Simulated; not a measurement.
A 3-atom cell of SrC2 (I4/mmm) from a materials database, relaxed with r2SCAN. Space group I4/mmm (No. 139), tetragonal; conventional cell a = 4.101 Å, c = 6.806 Å, 19.08 Å³ an atom. Sr is surrounded by 10 C at 2.78–2.97 Å; C is surrounded by 1 C at 1.25 Å and 5 Sr at 2.78–2.97 Å.

```xyz
3
Lattice="-2.0505 2.0505 3.4029 2.0505 -2.0505 3.4029 2.0505 2.0505 -3.4029" Properties=species:S:1:pos:R:3 pbc="T T T"
Sr    0.0000    0.0000    0.0000
C     0.0000    0.0000    2.7765
C     0.0000    0.0000    4.0294
```

The questions ask for values computed with an electronic-structure code on this geometry. No magnetic order and no zero-point or thermal motion.

(1) What gap does PBE give, and where are the band edges?

(2) How does the gap change from PBE to r2SCANh (6×6×6)?

(3) What does HSE06 give for the gap (6×6×6 mesh)?

(4) How does the gap change from PBE to HSE06+SOC (6×6×6)?

(5) What does DDH-PBE0 give for the gap (6×6×6 mesh)?

(6) Order these levels by the gap that they give, smallest first.
A. PBE0
B. DDH-PBE0
C. LDA
D. HSE06
E. PBE
F. r2SCAN
G. r2SCANh

(7) What does G0W0@PBE with 170 empty bands, a screening cutoff of 120 eV and a 6×6×6 mesh give?

(8) What are ε∞ and the Born charges with r2SCAN?

Answers

(1) With PBE the valence top lies at Γ–M (0.80 of the way from Γ) and the conduction bottom at X, 1.68 eV higher; the smallest vertical gap, at X, is 2.47 eV.

(2) r2SCANh gives an indirect gap of 2.75 eV, from Γ–M (0.78 of the way from Γ) to X; the least direct gap is 3.57 eV at X. The gap differs by +1.07 eV from PBE's.

(3) The HSE06 gap is indirect, 2.95 eV (Γ–M (0.78 of the way from Γ) to X), below the direct gap of 3.80 eV at X. The gap differs by +1.27 eV from PBE's.

(4) The HSE06+SOC gap is indirect, 2.95 eV (Γ–M (0.78 of the way from Γ) to X), below the direct gap of 3.80 eV at X. Spin-orbit coupling itself accounts for 0.00 eV. The gap differs by +1.27 eV from PBE's.

(5) DDH-PBE0 gives an indirect gap of 3.96 eV, from Γ–M (0.78 of the way from Γ) to X; the least direct gap is 4.82 eV at X. The share of exact exchange is 0.282. The gap differs by +2.28 eV from PBE's.

(6) C (1.53 eV), E (1.68 eV), F (2.00 eV), G (2.75 eV), D (2.95 eV), A (3.69 eV), B (3.96 eV).

(7) 3.41 eV (the shift on the mesh added to PBE's least gap). The quasiparticle gap on this mesh is 3.43 eV (M to X), against 1.71 eV from PBE: +1.72 eV. Renormalisation factors Z lie between 0.74 and 0.83. The G0W0 figures hold for the stated bands, cutoff and mesh and aren't extrapolated.

(8) ε∞: 3.14 along x and y, 3.82 along z. Born charges, averaged over directions: Sr +2.29, C -1.15 e.

Only the levels marked +SOC include spin-orbit coupling.

Where an edge lies off the special points, it is a point of the mesh or the k point where a search put PBE's edge or least direct gap, reused for the other functionals, whose own edges may lie a little apart; PBE's own value is read along its path and can be a few hundredths of an eV high.

The meshes of the hybrids are coarse, so their gaps aren't converged to the digits shown.

Set aside, since their points miss a band edge that the other levels read or their mesh is too coarse: LC-ωPBE.

Cost: 13 timed runs behind this (inputs of 3 atoms) needed 3.4 s to 8.3 min of wall time each (median 2.2 min), on 2 threads of Arm Neoverse N1. For example: LDA single point, 3.4 s; PBE band structure, 4.2 s; PBE relaxation, 12 s; r2SCAN relaxation, 31 s; HSE06 single point, 2.3 min; r2SCANh single point, 3 min. Launch command: `dft run input.yaml --threads 2 --pin off --max-ram 2211MiB --backend cpu --events-out ev --progress --plain --runs-dir out`. This isn't a like-for-like benchmark. The hosts were shared, so the times are rough. The program was a development build.
